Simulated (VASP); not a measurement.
# TlCl: density of states

TlCl, Pm-3m (no. 221), 2 atoms in the cell. PBEsol; PAW potentials Tl_d, Cl (PBE set).

What the run is for: density of states.

## Input

INCAR.step1:
```
ALGO = Normal
EDIFF = 1E-6
EFERMI = MIDGAP
ENCUT = 520
GGA = PS
GGA_COMPAT = False
ISMEAR = 0
LASPH = True
LCHARG = True
LREAL = False
LWAVE = False
NBANDS = 26
NELM = 120
PREC = Accurate
SIGMA = 0.03
```

INCAR.step2, as INCAR.step1 but for:
```
- ISMEAR = 0
- LCHARG = True
- SIGMA = 0.03
+ EMAX = 11.5696
+ EMIN = -13.4304
+ ICHARG = 11
+ ISMEAR = -5
+ LCHARG = False
+ LORBIT = 11
+ NEDOS = 4001
```

KPOINTS.step1:
```
k-points
0
Gamma
  6 6 6
```

KPOINTS.step2:
```
Automatic mesh
0
Gamma
  21 21 21
  0 0 0
```

POSCAR:
```
TlCl
1.0
    3.8340000000      0.0000000000      0.0000000000
    0.0000000000      3.8340000000      0.0000000000
    0.0000000000      0.0000000000      3.8340000000
Tl Cl
1 1
Direct
    0.0000000000      0.0000000000      0.0000000000
    0.5000000000      0.5000000000      0.5000000000
```

Commands (each step's output is kept before the next begins):
```
cat potpaw_PBE.64/Tl_d/POTCAR potpaw_PBE.64/Cl/POTCAR > POTCAR
cp INCAR.step1 INCAR
cp KPOINTS.step1 KPOINTS
mpirun -np 1 vasp_std > vasp.out
cp INCAR.step2 INCAR
cp KPOINTS.step2 KPOINTS
mpirun -np 1 vasp_std > vasp.out
```

## Result

- Gap on the mesh (eV): 1.997
- Fermi level (eV): 3.576

Limits: Spin-orbit coupling is off, though it shifts bands of the heavy elements by a tenth of an eV or more.

VASP 6.6.1 took 80 s on 1 core (Intel Xeon 6975P-C (Granite Rapids)), a shared host.
